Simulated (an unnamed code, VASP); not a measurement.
**MnS: VASP beside the unnamed code**

```
CELL_PARAMETERS angstrom
1.83000 1.05655 2.97092
-1.83000 1.05655 2.97092
0.00000 -2.11310 2.97092
ATOMIC_POSITIONS crystal
Mn 0.00000 0.00000 0.00000
S 0.50000 0.50000 0.50000
```

The cell is a database's computed one.

Alike in both runs: task single point; functional PBE; k mesh 9 × 9 × 9; occupations fermi-dirac, width 0.05 eV; no spin polarisation.

```csv
,VASP,unnamed code
version,VASP 6.6.1,unnamed code
potentials or method,"VASP PAW PBE potentials, release 64 (Mn_pv, S)",unnamed-code PAW
plane-wave cutoff (eV),520,420
valence electrons in the cell,19,21
```

```tsv
	VASP	unnamed code	unnamed code less VASP
gap on the k mesh at the Fermi level (eV)	none	none	-
pressure (GPa)	-22.6	-22.7	-0.07
```

A gap of «none» marks a metal or a gap that the smearing closes. The two sets of potentials don't hold the same shells in valence.

Caveats: the run has no spin polarisation; semilocal functionals often make such compounds metallic where correlation or magnetic order opens a gap, which also shifts bond lengths; so large a pressure means that the cell lies far from this level's equilibrium, or that cutoff or potentials fall short (VASP). Spin polarisation is off, so any magnetic state and its effect on volume and gap are missing.

Cost of the runs:

|  | VASP | unnamed code |
| --- | --- | --- |
| wall time | not given | 1.5 s |
| run on | 1 core | 2 threads |
| processor | Intel Xeon 6975P-C (Granite Rapids) | Intel Xeon Platinum 8259CL (Skylake/Cascade Lake) |
| launch command | `mpirun -np 1 vasp_std > vasp.out` | `dft run input.yaml --threads 2 --pin off --max-ram 5632MiB --backend cpu --events-out ev --progress --plain --runs-dir out` |

Each run was timed once on a host shared with other jobs, which can slow it. A run may also have computed things that aren't shown. The unnamed code was a development build. These times show the scale of the cost.
